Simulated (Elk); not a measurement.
RaF2 under changes of volume

One of the cells (21.950 Å³/atom); the others are scaled copies at fixed shape and fractional positions:

```
Ra F
1.0
     0.00000    3.20509    3.20509
     3.20509    0.00000    3.20509
     3.20509    3.20509    0.00000
Ra F
1 2
Cartesian
  0.0000 0.0000 0.0000
  4.8076 4.8076 4.8076
  1.6025 1.6025 1.6025
```

| Property | Result |
| --- | --- |
| Program | Elk 11.2.3 (patched build) |
| Functional | BLYP |
| Potentials or basis | APW+lo converged |
| rgkmax | 10 |
| k mesh | 6 × 6 × 6 |
| Occupations | fermi-dirac, width 0.05 eV |
| Spin | no spin polarisation |

| volume (Å³/atom) | energy over the lowest point (meV/atom) | gap on the mesh (eV) |
| --- | --- | --- |
| 20.659 | ? | ? |
| 21.089 | 29.48 | 6.23 |
| 21.519 | 17.30 | 6.16 |
| 21.950 | 8.56 | 6.09 |
| 22.380 | 2.90 | 6.02 |
| 22.810 | 0.00 | 5.95 |

Question: What does the run at 20.659 Å³/atom give?

Answer: Energy over the lowest point 45.50 meV/atom; gap on the mesh 6.30 eV.

Worked out: A Birch-Murnaghan fit of order 3 (a polynomial in V^(-2/3)) to the other rows has its minimum at 23.11 Å³/atom, just outside them, with B0 = V·E''(V) = 45 GPa and B' = 5.0. It gives 45.51 meV/atom at 20.659 Å³/atom, against the run's 45.50. A straight line through the other rows of the gap, of slope -3.57 eV per unit of ln V, extrapolates to 6.30 eV, against the run's 6.30.

Energies are extrapolated to zero smearing.

Caveats: spin-orbit coupling is left out, which moves the levels of the heavy elements.

A mesh can miss the band edges.

Timing: 6 timed runs behind this (BLYP equation of state; inputs of 3 atoms) needed 47 to 55 s of wall time each (median 50 s), on 4 threads of AMD EPYC 7R43 (Zen 3). The hosts were shared, so the times are rough.
